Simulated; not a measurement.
A series in volume per atom on Yb

Periodic Kohn-Sham DFT of a crystal at fixed atoms; pressure and stress are positive in compression; the energy is the free energy less that of spherical unpolarised free atoms; site moments are those in the method's own spheres, positive along +z. The results are calculated, by an electronic-structure code.

Cell of the first row (space group P6_3/mmc, No. 194):
```
cell vectors (Å)
   3.8014     0.0000     0.0000
  -1.9007     3.2921     0.0000
   0.0000     0.0000     6.2566
atoms (fractions of the cell vectors)
Yb  0.33333  0.66667  0.25000
Yb  0.66667  0.33333  0.75000
```

Settings of every row: method all-electron LAPW; functional PBE; relativity scalar; k mesh 11x11x6; filling fermi-dirac; smearing width 0.03 eV; basis error target 0.5 meV/atom; nucleus gaussian.

Atom start moment: 0 on all atoms.

Limits: no spin-orbit coupling on heavy atoms; open f shell, the state may not be the lowest.

```
row  volume per atom (Å³)  energy less free atoms (eV/atom)  pressure (GPa)
  1                39.149                           -1.6944          -1.496
  2                40.793                           -1.6766          -1.954
  3                41.626                                 ?               ?
  4                42.458                           -1.6543          -2.326
  5                44.123                           -1.6285          -2.633
```

Question: what energy less free atoms and pressure should row 3 give?

Worked fit of energy less free atoms. Take u = (V_r/V)^(2/3) − 1 with V_r = 41.626 Å³ an atom, which is twice the finite (Eulerian) strain; such expansions in the strain, on which the Birch-Murnaghan equation of state is built, carry the rest volume and the bulk modulus. The shown rows have u = 0.04175, 0.01357, -0.01311, -0.03809. Least squares give energy less free atoms = −1.66593 − 0.839 × u + 3.764 × u² eV/atom; a straight line predicts inner rows, each left out in turn, worse (root mean square 0.0038 against 4.3e-05 eV/atom). All shown rows lie on it to the printed digit. The withheld row has u = 0, so the fit gives −1.66593 − 0.839 × (0) + 3.764 × (0)² = -1.6659 eV/atom.

The calculation gave -1.6659 eV/atom. The fit meets it to the printed digit.

Worked fit of pressure. Take u = (V_r/V)^(2/3) − 1 with V_r = 41.626 Å³ an atom, which is twice the finite (Eulerian) strain; such expansions in the strain, on which the Birch-Murnaghan equation of state is built, carry the rest volume and the bulk modulus. The shown rows have u = 0.04175, 0.01357, -0.01311, -0.03809. Least squares give pressure = −2.15 + 14.086 × u + 37.42 × u² GPa; a straight line predicts inner rows, each left out in turn, worse (root mean square 0.038 against 0.0048 GPa). The rows lie off it by 0.001, -0.002, 0.002, -0.001. The withheld row has u = 0, so the fit gives −2.15 + 14.086 × (0) + 37.42 × (0)² = -2.150 GPa.

The calculation gave -2.149 GPa. The fit lies 0.001 GPa (0.088 % of the column's range) below it, one unit of the last digit.

Timing: 5 timed runs behind this (inputs of 2 atoms) needed 27 to 58 s of wall time each (median 51 s), on one thread (processor not recorded). The program was a development build.
